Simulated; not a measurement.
GaAs: a vibration from a frozen displacement

All numbers below come from an electronic-structure code, DFT PBE, scalar-relativistic, plane waves, PAW. The runs took a 420 eV cutoff, a Γ-centred 10×10×10 mesh and Gaussian smearing (0.05 eV). No spin polarisation. Energies are free energies at this smearing, counted from the undisturbed cell; pressure is positive in compression.

Zero of the scan (as given, not relaxed at this level; it stands at 3.3 GPa):

```yaml
crystal:
  lattice:
    - [0.00000, 2.82685, 2.82685]
    - [2.82685, 0.00000, 2.82685]
    - [2.82685, 2.82685, 0.00000]
  atoms:
    - { symbol: Ga, position: [0.00000, 0.00000, 0.00000] }
    - { symbol: As, position: [0.75000, 0.75000, 0.75000] }
```

Every As atom is moved by x along the Cartesian unit vector (0.577, -0.577, -0.577); the cell and all other atoms stay fixed. The cell's volume is 45.18 Å³; the moved atoms weigh 74.922 u together and the others 69.723 u.

```csv
x (Å),ΔE (meV/cell),total force on the moved atoms along the move (eV/Å),pressure (GPa)
-0.2000,150.55,1.3203,4.1862
-0.1500,89.96,1.0928,3.8230
-0.1000,42.38,0.7990,3.5387
-0.0500,11.21,0.4360,3.3535
0.0000,0.00,0.0000,3.2855
0.0500,12.51,-0.5137,3.3639
0.1000,52.78,-1.1120,3.6211
0.1500,125.24,-1.8027,4.0928
0.1750,175.05,-2.1862,4.4213
0.2000,234.78,-2.5972,4.8189
```

Q: What frequency belongs to this motion?

A: The force constant is k = −dF/dx = 9.497 eV/Å², from the parabola through x = -0.0500, 0 and 0.0500. In every cell the moved atoms swing against the rest, so the mass is μ = m₁m₂/(m₁ + m₂) = 36.114 u, and ν̃ = 521.5 cm⁻¹ × √(|k|/μ) = 267 cm⁻¹, at this cell's pressure of 3.3 GPa. To first order in x, and within 1 %, the force on every atom lies along the move and, within each of the two groups, in proportion to the atom's mass, so this is itself a mode at the zone centre of this cell, taken without macroscopic field (the transverse frequency in a polar insulator).

Q: How far does the harmonic law reach?

A: At x = -0.200 Å, kx²/2 = 189.94 meV against the computed 150.55 meV (-20.7 %): the well softens in this direction at large amplitude.

Run times: 10 of the runs behind this (PBE single point; inputs of 2 atoms) took 4.1 to 9.7 s of wall time each (median 6.8 s), on one thread of Arm Neoverse V1 or Intel Xeon Platinum 8259CL (Skylake/Cascade Lake). Launch command: `dft run input.yaml --threads 1 --pin off --max-ram 2560MiB --backend cpu --events-out ev --progress --plain --runs-dir out`. The hosts were shared, so the times are rough. The program was a development build.
